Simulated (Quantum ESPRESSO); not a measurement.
CaH2O2 (Portlandite): dielectric tensor and Born charges under several settings

```
CELL_PARAMETERS angstrom
3.58900 0.00000 0.00000
-1.79450 3.10817 0.00000
0.00000 0.00000 4.91100
ATOMIC_POSITIONS crystal
Ca 0.00000 0.00000 0.00000
O 0.66667 0.33333 0.23410
O 0.33333 0.66667 0.76590
H 0.66667 0.33333 0.42850
H 0.33333 0.66667 0.57150
```

All runs used Quantum ESPRESSO 7.5; potentials GBRV 1.5 LDA; given cell; no spin polarisation; cutoff 612 eV; occupations smeared at first, fixed for the response.

| level | k mesh (s: shifted) | ε∞ (diagonal) | sum of the Born charges (e) |
| --- | --- | --- | --- |
| LDA | 4 × 4 × 2s | ? | ? |
| LDA | 4 × 4 × 4s | 2.84, 2.84, 2.55 | -0.02 |
| LDA | 6 × 6 × 4s | 2.81, 2.81, 2.56 | 0.00 |
| LDA | 8 × 8 × 6s | 2.81, 2.81, 2.56 | 0.00 |
| LDA | 10 × 10 × 6s | 2.81, 2.81, 2.56 | 0.00 |
| LDA | 12 × 12 × 8s | 2.81, 2.81, 2.56 | 0.00 |

Problem. What stands in the row left open?

Solution. ε∞ 2.83, 2.83, 2.56; sum of the Born charges -0.02 e.

Caveats: some runs use coarse meshes.

For the row left open. Caveat: the k mesh is coarse (spacing up to 0.64 Å⁻¹), so the values aren't converged; the mesh is thin for the dielectric tensor, Born charges and intensities, which usually come out too large.

Cost: 6 timed runs behind this (inputs of 5 atoms) needed 2.4 to 30 min of wall time each (median 8.4 min), on one thread of Intel Xeon at 2.5 GHz (Skylake/Cascade Lake). The hosts were shared with other jobs, which can slow a run.
